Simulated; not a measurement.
# ScB2: do energies and stresses tell the same story?

All numbers below come from an electronic-structure code, DFT r2SCAN, scalar-relativistic, plane waves, PAW.

Settings: cutoff 500 eV, Γ-centred mesh 18×18×12 on the computed 3-atom cell, Gaussian smearing of 0.10 eV; no spin polarisation.

Relaxed cell: P6/mmm, a = 3.143 Å, b = 3.143 Å, c = 3.525 Å, α = 90.00°, β = 90.00°, γ = 120.00°, 3 atoms in the primitive cell. Whether it is the stable form of this composition wasn't checked.

Energies at zero smearing and pressures from the stress tensor, at volumes with shape and atoms relaxed:
| V (Å³/atom) | E − E(first) (meV/atom) | P (GPa) |
| --- | --- | --- |
| 8.844 | 0.00 | 31.75 |
| 9.145 | -50.33 | 22.00 |
| 9.446 | -83.59 | 13.58 |
| 9.748 | -102.13 | 6.31 |
| 10.049 | -107.92 | 0.02 |
| 10.351 | -102.69 | -5.43 |
| 10.652 | -87.89 | -10.16 |
| 11.054 | -55.48 | -15.49 |

Question: Check P = −dE/dV between neighbouring volumes, and get the bulk modulus from the pressures alone.

Answer: With 1 eV/Å³ = 160.2 GPa:
```tsv
middle V (Å³/atom)	−ΔE/ΔV (GPa)	mean P (GPa)
8.994	26.746	26.874
9.296	17.679	17.791
9.597	9.851	9.947
9.899	3.079	3.163
10.200	-2.784	-2.709
10.502	-7.862	-7.795
10.853	-12.919	-12.821
```

The two differ by 0.13 GPa at most. The mean of two end pressures misses the average over a step by about ΔV² P″/12, up to 0.12 GPa here; with that taken off 0.01 GPa remains. Around V = 10.049 Å³/atom, the two neighbours give B = −V ΔP/ΔV = 10.049 × 11.74 / 0.603 = 195.7 GPa, against B0 = 195.0 GPa from the Birch–Murnaghan fit of the energies.

Wall times with 3 atoms in the input, where recorded: r2SCAN cell relaxation, 47 s; r2SCAN fixed-volume relaxation (7 runs), 49 to 67 s each; r2SCAN single point, 57 s. They ran on one thread of Arm Neoverse V1. Launch command: `dft run input.yaml --threads 1 --pin off --max-ram 2560MiB --backend cpu --events-out ev --progress --plain --runs-dir out`. Each time covers all that its run computed. The hosts were shared, and the program was a development build.
